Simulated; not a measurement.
Set up this calculation, as the native input.

```
Task                : single point
Functional          : B3LYP
Dispersion          : D3(BJ)
Potentials or basis : all-electron PAW datasets made for the crystal
Cutoff              : 270 eV (chosen from the basis error)
k mesh              : 4 × 4 × 4
Occupations         : gaussian, width 0.05 eV
Spin                : no spin polarisation
```

SnS:

```
Sn S
1.0
     0.00000    3.26514    3.26514
     3.26514    0.00000    3.26514
     3.26514    3.26514    0.00000
Sn S
1 1
Direct
  0.00000 0.00000 0.00000
  0.25000 0.25000 0.25000
```

Measurements of this composition are mostly on another form, of space group No. 62.

These files were run (other wordings do the same):

input.yaml

```yaml
crystal:
  lattice:
    - [0.0, 3.265142, 3.265142]
    - [3.265142, 0.0, 3.265142]
    - [3.265142, 3.265142, 0.0]
  atoms:
    - { symbol: Sn, position: [0.0, 0.0, 0.0] }
    - { symbol: S, position: [0.25, 0.25, 0.25] }
kpoints:
  mp_grid: { grid: [4, 4, 4] }
scf:
  occupations: { method: gaussian, width: 0.05 }
hamiltonian:
  xc: b3lyp
  dispersion: d3bj
  pseudopotentials: { kind: all_electron, datasets: crystal }
output:
  forces: true
  stress: true
```

Potentials or basis: all-electron PAW datasets made for the crystal.

The run is started by

```bash
$ dft run input.yaml --threads 1 --pin off --max-ram 3072MiB --backend cpu --events-out ev --progress --plain --runs-dir out
```

Results of the run:

```yaml
Pressure: 0.1 GPa
Band_gap_on_the_k_mesh: 1.05 eV, indirect (least direct gap 1.67 eV)
```

Caveat: spin-orbit coupling is left out, which moves the levels of the heavy elements.

It took 37 s on 1 thread of Intel(R) Xeon(R) Processor @ 2.70GHz, with other jobs on the host, peak memory 0.65 GiB.
